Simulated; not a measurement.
A first try at a calculation of the elastic constants of SnSe, space group P4/nmm, using the DFT code, driven from Python.

The script, `elastic_snse.py`:
```python
"""Stiffness tensor and moduli of SnSe."""

from dataclasses import replace

import dft
import numpy as np

snse = (
    dft.Lattice.from_parameters(4.285327, 4.285327, 10.990692, alpha=90, beta=90, gamma=90)
    .space_group(129, hermann_mauguin="P4/nmm", origin_choice=1)
    .atom("Sn", [0.5, 0.0, 0.372229])
    .atom("Se", [0.5, 0.0, 0.616039])
)

base = snse.calculation()
base = base.functional("PBEsol")
base = base.basis(550)
base = base.occupations("fixed")
base = base.kpoints(6, 6, 2)
# first bring the cell to zero stress
rest = base.relax(cell=True, max_steps=30).run().lattice
relaxed = dft.Crystal(lattice=dft.Lattice.of(rest.cell_ang))
for site in rest.sites:
    relaxed = relaxed.atom(site.symbol, site.position_frac)
base = replace(base, crystal=relaxed)
print("relaxed volume {:.3f} A^3".format(abs(np.linalg.det(rest.cell_ang))))
res = base.elastic("clamped-ion", strain=0.01).run()
elastic = res.elastic

print(np.array2string(np.round(elastic.c_gpa, 1) + 0.0, suppress_small=True))
print("Voigt stress of the unstrained cell (GPa, tension positive):", np.round(elastic.sigma0_gpa, 3) + 0.0)
print("smallest eigenvalue of C:", round(elastic.stability.min_eigenvalue_gpa, 1), "GPa; tensor positive definite:", elastic.stability.min_eigenvalue_gpa > 0)
# averaged moduli need a positive definite tensor
if elastic.stability.min_eigenvalue_gpa > 0:
    for name, value in elastic.moduli.to_plain().items():
        print(f"{name:14s} {value:9.3f}")
    S = np.linalg.inv(elastic.c_gpa)
    print("Young modulus along x, y, z (GPa):", np.round(1 / np.diag(S)[:3], 1))
    print("linear compressibility along x, y, z (1/TPa):", np.round(1000 * S[:3, :3].sum(axis=1), 2))
```

```console
$ python elastic_snse.py
relaxed volume 196.839 A^3
Traceback (most recent call last):
  File "elastic_snse.py", line 27, in <module>
    res = base.elastic("clamped-ion", strain=0.01).run()
          ~~~~~~~~~~~~^^^^^^^^^^^^^^^^^^^^^^^^^^^^
TypeError: ElasticStep.elastic() got an unexpected keyword argument 'strain'. Did you mean 'strains'?
```

Find the fault and give the corrected script.

The fault: the step has no keyword strain; its name for that setting is amplitude, and without it the default holds. The correction:

`elastic_snse.py`:
```python
"""Stiffness tensor and moduli of SnSe."""

from dataclasses import replace

import dft
import numpy as np

snse = (
    dft.Lattice.from_parameters(4.285327, 4.285327, 10.990692, alpha=90, beta=90, gamma=90)
    .space_group(129, hermann_mauguin="P4/nmm", origin_choice=1)
    .atom("Sn", [0.5, 0.0, 0.372229])
    .atom("Se", [0.5, 0.0, 0.616039])
)

base = snse.calculation()
base = base.functional("PBEsol")
base = base.basis(550)
base = base.occupations("fixed")
base = base.kpoints(6, 6, 2)
# first bring the cell to zero stress
rest = base.relax(cell=True, max_steps=30).run().lattice
relaxed = dft.Crystal(lattice=dft.Lattice.of(rest.cell_ang))
for site in rest.sites:
    relaxed = relaxed.atom(site.symbol, site.position_frac)
base = replace(base, crystal=relaxed)
print("relaxed volume {:.3f} A^3".format(abs(np.linalg.det(rest.cell_ang))))
res = base.elastic("clamped-ion").run()
elastic = res.elastic

print(np.array2string(np.round(elastic.c_gpa, 1) + 0.0, suppress_small=True))
print("Voigt stress of the unstrained cell (GPa, tension positive):", np.round(elastic.sigma0_gpa, 3) + 0.0)
print("smallest eigenvalue of C:", round(elastic.stability.min_eigenvalue_gpa, 1), "GPa; tensor positive definite:", elastic.stability.min_eigenvalue_gpa > 0)
# averaged moduli need a positive definite tensor
if elastic.stability.min_eigenvalue_gpa > 0:
    for name, value in elastic.moduli.to_plain().items():
        print(f"{name:14s} {value:9.3f}")
    S = np.linalg.inv(elastic.c_gpa)
    print("Young modulus along x, y, z (GPa):", np.round(1 / np.diag(S)[:3], 1))
    print("linear compressibility along x, y, z (1/TPa):", np.round(1000 * S[:3, :3].sum(axis=1), 2))
```

The mended script runs so:

Output of `python elastic_snse.py`:
```text
relaxed volume 196.839 A^3
[[49.3 30.2  9.2  0.   0.   0. ]
 [30.2 49.3  9.2  0.   0.   0. ]
 [ 9.3  9.3 59.   0.   0.   0. ]
 [ 0.   0.   0.   7.5  0.   0. ]
 [ 0.   0.   0.   0.   7.5  0. ]
 [ 0.   0.   0.   0.   0.  34.7]]
Voigt stress of the unstrained cell (GPa, tension positive): [ 0.01   0.01  -0.029  0.     0.     0.   ]
smallest eigenvalue of C: 7.5 GPa; tensor positive definite: True
k_voigt_gpa       28.311
k_reuss_gpa       28.136
k_hill_gpa        28.224
g_voigt_gpa       17.195
g_reuss_gpa       11.414
g_hill_gpa        14.304
youngs_gpa        36.711
poisson            0.283
Young modulus along x, y, z (GPa): [30.6 30.6 56.8]
linear compressibility along x, y, z (1/TPa): [11.02 11.02 13.5 ]
```

What to keep in mind:
- The cell holds layers, chains or clusters in vacuum, no bulk phase; its stress is averaged over the vacuum too and scales with the cell's height.
- The Fermi level of a run with fixed occupations marks the highest occupied state on its mesh, not mid-gap.
- A positive definite tensor excludes instabilities under uniform strain alone; phonons elsewhere in the zone can still be imaginary.
- The structure is layered, and without a dispersion term the spacing of the layers is poorly determined.
- Points of the mesh across the vacuum add cost only.
- These are clamped-ion constants: where atoms have free coordinates under strain, the relaxed-ion ones can be far smaller or negative, so this tensor doesn't settle whether the crystal is stable.
- The structure comes from a database of computed cells and needn't be a stable or known phase.
- The constants belong to the cell that was strained; where it wasn't relaxed first it may be under stress.
- Timing: 5.7 min on 1 thread of Arm Neoverse V1, with other jobs on the host, peak memory 0.76 GiB.

(A comment or docstring line of the script was reworded after the run, the code is as it ran.)
